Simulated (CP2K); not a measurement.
# MnS (Fm-3m) in CP2K: a series of runs, part 2 of 2

CP2K 2026.2. Earlier steps stand in the parts before.

**6. Single point, PBEsol, collinear spin, ferromagnetic start, 18.37 Å³/atom (volume scaled by 1.04)**

The input, mns_eos.inp:

```
&GLOBAL
  PROJECT mns_eos
  RUN_TYPE ENERGY_FORCE
  PRINT_LEVEL LOW
&END GLOBAL
&FORCE_EVAL
  METHOD QS
  STRESS_TENSOR ANALYTICAL
  &DFT
    BASIS_SET_FILE_NAME BASIS_MOLOPT_UZH
    POTENTIAL_FILE_NAME POTENTIAL_UZH
    UKS T
    MULTIPLICITY 6
    WFN_RESTART_FILE_NAME previous-RESTART.kp
    &MGRID
      CUTOFF 450
      REL_CUTOFF 60
      NGRIDS 4
    &END MGRID
    &QS
      METHOD GPW
      EPS_DEFAULT 1.0E-9
    &END QS
    &KPOINTS
      SCHEME MONKHORST-PACK 9 9 9
      GAMMA_CENTERED T
      SYMMETRY T
      SYMMETRY_BACKEND SPGLIB
    &END KPOINTS
    &SCF
      SCF_GUESS RESTART
      EPS_SCF 1.0E-6
      MAX_SCF 150
      ADDED_MOS 13 18
      CHOLESKY OFF
      EPS_EIGVAL 1.0E-7
      &DIAGONALIZATION ON
        ALGORITHM STANDARD
      &END DIAGONALIZATION
      &MIXING ON
        METHOD BROYDEN_MIXING
        ALPHA 0.2
        BETA 1.5
        NBUFFER 10
      &END MIXING
      &SMEAR ON
        METHOD FERMI_DIRAC
        ELECTRONIC_TEMPERATURE 300.56
      &END SMEAR
    &END SCF
    &XC
      &XC_FUNCTIONAL
        &GGA_X_PBE_SOL
        &END GGA_X_PBE_SOL
        &GGA_C_PBE_SOL
        &END GGA_C_PBE_SOL
      &END XC_FUNCTIONAL
    &END XC
    &PRINT
      &KPOINTS ON
      &END KPOINTS
      &MULLIKEN ON
      &END MULLIKEN
      &MO ON
        ENERGIES T
        OCCUPATION_NUMBERS T
        &EACH
          QS_SCF 0
        &END EACH
        ADD_LAST NUMERIC
      &END MO
    &END PRINT
  &END DFT
  &SUBSYS
    &CELL
      ABC 3.7317895083 3.7317895082 3.7317895082
      ALPHA_BETA_GAMMA 59.9999999996 60.0000000002 60.0000000002
      PERIODIC XYZ
    &END CELL
    &COORD
      Mn  0.0000000000 0.0000000000 0.0000000000
      S   3.7317895082 2.1545496771 1.5234966871
    &END COORD
    &KIND Mn
      BASIS_SET TZVP-MOLOPT-PBE-GTH-q15
      POTENTIAL GTH-PBE-q15
      MAGNETIZATION 4.0
    &END KIND
    &KIND S
      BASIS_SET TZVP-MOLOPT-PBE-GTH-q6
      POTENTIAL GTH-PBE-q6
    &END KIND
    &PRINT
      &ATOMIC_COORDINATES ON
      &END ATOMIC_COORDINATES
      &CELL ON
      &END CELL
    &END PRINT
  &END SUBSYS
  &PRINT
    &FORCES ON
    &END FORCES
    &STRESS_TENSOR ON
    &END STRESS_TENSOR
  &END PRINT
&END FORCE_EVAL
```

Potentials or basis: POTENTIAL_UZH Mn GTH-PBE-q15, S GTH-PBE-q6; TZVP-MOLOPT-PBE-GTH basis.

On the command line:

```sh
$ OMP_NUM_THREADS=2 cp2k.psmp -i mns_eos.inp -o mns_eos.out
```

It converged, with:

```
Free energy      : -3090.9893 eV
Pressure         : -6.9 GPa
Net moment       : 4.84 μB per cell
Absolute moment  : 4.84 μB per cell
Site moments     : Mn +4.76; S +0.08 μB
Mulliken charges : Mn +0.47; S -0.47 e
```

Caveat: Mulliken charges move with the basis; the potentials were made for another functional, which shifts forces and pressure; the basis of atomic orbitals isn't converged, which shifts pressures, moduli and gaps; a cell with one magnetic atom can't hold antiferromagnetic order, which such compounds often take.

**7. Single point, PBEsol, collinear spin, ferromagnetic start, 16.61 Å³/atom (volume scaled by 0.94)**

Edit mns_eos.inp of step 6 so:

```diff
@@ -75,4 +75,4 @@
     &CELL
-      ABC 3.7317895083 3.7317895082 3.7317895082
-      ALPHA_BETA_GAMMA 59.9999999996 60.0000000002 60.0000000002
+      ABC 3.6081283450 3.6081283450 3.6081283450
+      ALPHA_BETA_GAMMA 60.0000000001 59.9999999996 60.0000000001
       PERIODIC XYZ
@@ -81,3 +81,3 @@
       Mn  0.0000000000 0.0000000000 0.0000000000
-      S   3.7317895082 2.1545496771 1.5234966871
+      S   3.6081283450 2.0831538712 1.4730122286
     &END COORD
```

On the command line:

```sh
$ OMP_NUM_THREADS=2 cp2k.psmp -i mns_eos.inp -o mns_eos.out
```

It converged, with:

* Free energy: -3091.0898 eV
* Pressure: -1.7 GPa
* Net moment: 4.62 μB per cell
* Absolute moment: 4.62 μB per cell
* Site moments: Mn +4.56; S +0.06 μB
* Mulliken charges: Mn +0.36; S -0.36 e

Caveat: Mulliken charges move with the basis; the potentials were made for another functional, which shifts forces and pressure; the basis of atomic orbitals isn't converged, which shifts pressures, moduli and gaps; a cell with one magnetic atom can't hold antiferromagnetic order, which such compounds often take.

**8. Single point, PBEsol, collinear spin, ferromagnetic start, 18.73 Å³/atom (volume scaled by 1.06)**

Edit mns_eos.inp of step 7 so:

```diff
@@ -75,4 +75,4 @@
     &CELL
-      ABC 3.6081283450 3.6081283450 3.6081283450
-      ALPHA_BETA_GAMMA 60.0000000001 59.9999999996 60.0000000001
+      ABC 3.7555595090 3.7555595090 3.7555595090
+      ALPHA_BETA_GAMMA 60.0000000007 60.0000000001 59.9999999999
       PERIODIC XYZ
@@ -81,3 +81,3 @@
       Mn  0.0000000000 0.0000000000 0.0000000000
-      S   3.6081283450 2.0831538712 1.4730122286
+      S   3.7555595090 2.1682732934 1.5332007493
     &END COORD
```

On the command line:

```sh
$ OMP_NUM_THREADS=2 cp2k.psmp -i mns_eos.inp -o mns_eos.out
```

It converged, with:

- Free energy: -3090.9570 eV
- Pressure: -7.8 GPa
- Net moment: 4.87 μB per cell
- Absolute moment: 4.87 μB per cell
- Site moments: Mn +4.78; S +0.09 μB
- Mulliken charges: Mn +0.49; S -0.49 e

Caveat: Mulliken charges move with the basis; the potentials were made for another functional, which shifts forces and pressure; the basis of atomic orbitals isn't converged, which shifts pressures, moduli and gaps; a cell with one magnetic atom can't hold antiferromagnetic order, which such compounds often take.

**9. Equation of state, PBEsol, collinear spin, ferromagnetic start**

Potentials or basis: POTENTIAL_UZH Mn GTH-PBE-q15, S GTH-PBE-q6; TZVP-MOLOPT-PBE-GTH basis.

This step only gathers the single runs of the series.

What came out:

```
Equilibrium volume : 16.16 Å³/atom (rough: see the caveat)
Bulk modulus       : 68 GPa (rough)
```

Energy against volume, from the lowest point:
```
volume (Å³/atom)  energy (meV/atom)
          16.607               0.00
          16.961               5.26
          17.314              13.17
          17.667              23.53
          18.021              35.88
          18.374              50.27
          18.727              66.42
```

Caveat: the minimum lies near or beyond the end of the volumes run; the potentials were made for another functional, which shifts forces and pressure; the basis of atomic orbitals isn't converged, which shifts pressures, moduli and gaps.

**10. The reference run**

An earlier run on the cell as given: functional PBE; potentials or basis POTENTIAL_UZH Mn GTH-PBE-q15, S GTH-PBE-q6; TZVP-MOLOPT-PBE-GTH basis; density cutoff 6123 eV; k mesh 9 × 9 × 9; occupations fermi-dirac, width 0.05 eV; collinear spin, ferromagnetic start; starting moments [4.0, 0.0] μB.

* Pressure: -0.8 GPa
* Net moment: 4.80 μB per cell
* Absolute moment: 4.80 μB per cell
* Site moments: Mn +4.74; S +0.06 μB
* Mulliken charges: Mn +0.55; S -0.55 e
* Hirshfeld charges: Mn +0.17; S -0.17 e
